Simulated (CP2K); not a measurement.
IrPt:

```
Pt Ir
1.0
     4.77833    0.00000    0.00000
     3.96681    2.66399    0.00000
     3.96681    1.20839    2.37416
Pt Ir
1 1
Direct
  0.50000 0.50000 0.50000
  0.00000 0.00000 0.00000
```

The cell comes from a database or a generator and needn't be the stable form of this composition.

| Item | Value |
| --- | --- |
| Program | CP2K 2026.2 |
| Task | single point |
| Functional | PBEsol |
| Potentials or basis | POTENTIAL_UZH Pt GTH-PBE-q18, Ir GTH-PBE-q17; TZVP-MOLOPT-PBE-GTH basis |
| Density cutoff | 6123 eV |
| k mesh | 11 × 11 × 11 |
| Occupations | fermi-dirac, width 0.05 eV |
| Spin | no spin polarisation |

On this cell: pressure -12.0 GPa; largest force under 0.003 eV/Å; band gap on the k mesh none (metal or under the smearing width).

The same run follows on a disturbed copy (atoms moved at random, drawn with an rms of 0.05 Å):

```
CELL_PARAMETERS angstrom
4.77833 0.00000 0.00000
3.96681 2.66399 0.00000
3.96681 1.20839 2.37416
ATOMIC_POSITIONS crystal
Pt 0.49247 0.50926 0.50290
Ir 0.01490 0.99931 0.99567
```

Task: What changes?

Result: The energy (extrapolated to zero smearing) moves by +4.1 meV/atom; pressure -11.8 GPa; largest force 0.354 eV/Å; band gap on the k mesh none (metal or under the smearing width).

Forces in eV/Å, atoms in the order of the input:
```
Pt   0.344 -0.076 -0.029
Ir  -0.344  0.076  0.029
```

Stress tensor (GPa, compression positive):
```
-10.86   0.42   0.29
  0.42 -12.34   0.00
  0.29   0.00 -12.34
```

Caveats: the potentials were made for another functional, which shifts forces and pressure; the basis of atomic orbitals isn't converged, which shifts pressures, moduli and gaps.

Run times: of two timed runs behind this (PBEsol single point; inputs of 2 atoms), the shorter took 4.7 min of wall time and the longer 5.6 min, on one thread of Intel Xeon 6975P-C (Granite Rapids). Launch command: `OMP_NUM_THREADS=1 cp2k.psmp -i irpt_scf.inp -o irpt_scf.out`. The hosts were shared with other jobs, which can slow a run.
